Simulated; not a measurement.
**Hg: levels along high-symmetry lines**

```yaml
crystal:
  lattice:
    - [2.12432, -2.67258, 0.00000]
    - [2.12432, 2.67258, 0.00000]
    - [-2.11513, 0.00000, 2.89220]
  atoms:
    - { symbol: Hg, position: [0.00000, 0.00000, 0.00000] }
```

The cell is the one relaxed in the Materials Project (mp-1181096), not relaxed further here; entries there can be hypothetical.

No spin–orbit coupling, which matters for the heavy atoms here.

Level of theory: DFT, r2SCAN, all-electron LAPW, scalar-relativistic.

The runs use a Γ-centred 14×14×14 k mesh, Fermi–Dirac smearing of 0.08 eV, basis error target 0.25 meV/atom, no spin polarisation.

Points in fractions of the reciprocal vectors of this cell: Γ (0, 0, 0), A (0, 0, 0.5), I2 (-0.432, 0.432, 0.5), I (-0.568, -0.432, 0.5), M2 (-0.5, -0.5, 0.5), Y (-0.5, 0.5, 0), L2 (-0.5, 0, 0.5). The path joins them by straight lines in the order Γ–A–I2–I–M2–Γ–Y–L2–Γ; legs that retrace an earlier one aren't tabulated. Energies are in eV from the Fermi level.

**Question.** Is there a gap?

**Answer.** none: bands cross the Fermi level, a metal.

**Question.** List the levels between -14 and 4 eV at the symmetry points.

**Answer.** 
Γ: -7.08, -6.94, -6.72, -6.70, -6.39, -6.27
A: -7.15, -7.14, -6.23, -6.23, -6.04, -2.39, -0.26
I2: -7.07, -7.07, -6.16, -6.13, -6.01, 0.44, 3.03
I: -7.07, -7.07, -6.16, -6.13, -6.01, 0.44, 3.03
M2: -7.10, -7.10, -6.16, -6.11, -5.95, 0.82, 2.86
Y: -7.10, -7.02, -6.33, -6.31, -5.90, -1.31, 0.24
L2: -7.11, -6.97, -6.44, -6.29, -6.01, -2.21, -0.26

Cost: the run behind this took 2.9 min on one thread (processor not recorded). The command was `dft run input.yaml --threads 1 --pin off --max-ram 2048MiB --backend cpu --events-out ev --progress --plain --runs-dir out`. The program was a development build.
